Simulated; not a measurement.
The calculation used DFT PBE, scalar-relativistic, plane waves, PAW. All cells share a 420 eV cutoff and Γ-centred k meshes spaced about 0.3 Å⁻¹ or finer (0.25 for metals, 2π included). No spin polarisation.

A is a structure of CaGaN on record, a cell as deposited in COD. B is the lowest cell that a search over 37 trial structures found without seeing A, relaxed at this level.

A.

Space group P4/nmm:1 (No. 129). a = 3.570 Å, b = 3.570 Å, c = 7.558 Å, α = 90.00°, β = 90.00°, γ = 90.00°
```csv
atom,site,symmetry,x,y,z
Ca,2c,4mm,0.0000,0.5000,0.6503
Ga,2c,4mm,0.0000,0.5000,0.0839
N,2c,4mm,0.0000,0.5000,0.3300
```

B.

Space group P4/nmm:1 (No. 129). a = 3.590 Å, b = 3.590 Å, c = 7.566 Å, α = 90.00°, β = 90.00°, γ = 90.00°
```json
{"atom": "Ca", "site": "2c", "symmetry": "4mm", "x": "0.0000", "y": "0.5000", "z": "0.3516"}
{"atom": "Ga", "site": "2c", "symmetry": "4mm", "x": "0.0000", "y": "0.5000", "z": "0.9169"}
{"atom": "N", "site": "2c", "symmetry": "4mm", "x": "0.0000", "y": "0.5000", "z": "0.6707"}
```

Problem. Relax A in the same way. Is it the structure of B, and which is lower?

Solution. A relaxes into the same structure; its volume changes by 1.2 % to 16.25 Å³/atom. The two are level, and the search found it.

Some structure types and database cells were kept out of the candidates from the start, so a known form may be missing.

Cost: 3 of the runs behind this (PBE cell relaxation; inputs of 6 atoms) needed 46 to 55 s of wall time each, on one thread of Arm Neoverse V2. Launch command: `dft run input.yaml --threads 1 --pin off --max-ram 2560MiB --backend cpu --events-out ev --progress --plain --runs-dir out`. The hosts were shared, so the times are rough. The program was a development build.
